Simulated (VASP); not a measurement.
Here is a VASP 6.6.1 calculation.

File INCAR:

```
ALGO = Normal ; DIPOL = 0.5 0.5 0.488
EDIFF = 1E-7 ; ENCUT = 520
GGA = PE ; IDIPOL = 3
ISIF = 2 ; ISMEAR = -1
LASPH = T ; LCHARG = F
LDIPOL = T ; LREAL = F
LWAVE = F ; NBANDS = 55
NELM = 60 ; PREC = Accurate
SIGMA = 0.05
```

File KPOINTS:

```
k-points
0
Gamma
  5 5 1
```

The input POSCAR:

```
CsSnBr3
1.0
    5.8390056100      0.0000000000      0.0000000000
    0.0000000000      5.8390056100      0.0000000000
    0.0000000000      0.0000000000     23.7585084150
Sn Br Cs
2 6 2
Direct
    0.5000000000      0.5000000000      0.3156763829
    0.5000000000      0.5000000000      0.5614412057
    0.0000000000      0.5000000000      0.3156763829
    0.5000000000      0.0000000000      0.3156763829
    0.5000000000      0.5000000000      0.4385587943
    0.0000000000      0.5000000000      0.5614412057
    0.5000000000      0.0000000000      0.5614412057
    0.5000000000      0.5000000000      0.6843236171
    0.0000000000      0.0000000000      0.4385587943
    0.0000000000      0.0000000000      0.6843236171
```

Potentials or basis: VASP PAW PBE potentials, release 64 (Sn_d, Br, Cs_sv).

The run is started by

```sh
$ cat potpaw_PBE.64/Sn_d/POTCAR potpaw_PBE.64/Br/POTCAR potpaw_PBE.64/Cs_sv/POTCAR > POTCAR
$ mpirun -np 1 vasp_std > vasp.out
```

(1) Predict the band gap on the k mesh.

(2) What does it give for the largest force?

Results:

(1) 1.88 eV, direct.

(2) 0.416 eV/Å.

Caveat: spin-orbit coupling is left out, which moves the levels of the heavy elements.

Timing: the PBE single point behind this (10 atoms in its input) took 13 min (wall time) on one MPI rank of Intel Xeon Platinum 8375C (Ice Lake). The host was shared, so the time is rough.
